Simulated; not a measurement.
**Defects on Al sites of AlN**

Host: AlN (wurtzite type, P6_3mc), a cell from the COD. Each run holds one defect in a supercell and relaxes the ions at the host's lattice; DFT with the program (plane waves and PAW, scalar-relativistic, PBE). Charged cells have a uniform background.

Problem. How do the neighbours respond to each defect?

Solution. 

| defect | cell charge | atoms in the cell | neighbours in the host (Å) | after relaxing (Å) | change (%) | gap on the mesh (eV) |
| --- | --- | --- | --- | --- | --- | --- |
| Be for Al | -1 | 48 | 4 N at 1.89 | 1.82–1.84 | -3.3 | 4.1 |
| B for Al | 0 | 48 | 4 N at 1.89 | 1.64–1.71 | -11.2 | 4.0 |
| Mg for Al | -1 | 48 | 4 N at 1.89 | 1.99–2.04 | +6.3 | 3.9 |
| Sc for Al | 0 | 48 | 4 N at 1.89 | 2.01–2.07 | +7.3 | 4.3 |
| Ge for Al | +1 | 48 | 4 N at 1.89 | 1.88 | -0.5 | 3.9 |
| In for Al | 0 | 48 | 4 N at 1.89 | 2.07–2.11 | +10.3 | 3.9 |

The neighbours move outwards for Mg for Al (-1), Sc for Al and In for Al. They move inwards for Be for Al (-1) and B for Al. The widest shell is that of In for Al (+10.3 %), the tightest that of B for Al (-11.2 %). Over the substituted atoms the rank correlation of the mean distance with the covalent radius of the new atom is 0.94; the charge of the cells differs too.

The perfect cells hold 48 atoms, so the defects feel their images. The calculated pressure of the neutral cells reaches 8 GPa. The atoms started on their sites, so minima off the site may be missed. Runs in which the defect rebuilt its surroundings (a neighbour moved by more than 0.75 Å, or the shell split) are left out, so the table shows the tamer cases.

Run times: 6 timed runs behind this (inputs of 48 atoms) took 86 s to 3.9 min of wall time each (median 2.4 min), on 4 threads of various Arm Neoverse and Intel Xeon processors. Launch command: `dft run input.yaml --threads 4 --pin off --max-ram 8192MiB --backend cpu --events-out ev --progress --plain --runs-dir out`. The machines were shared, so the times are rough. The program was a development build.
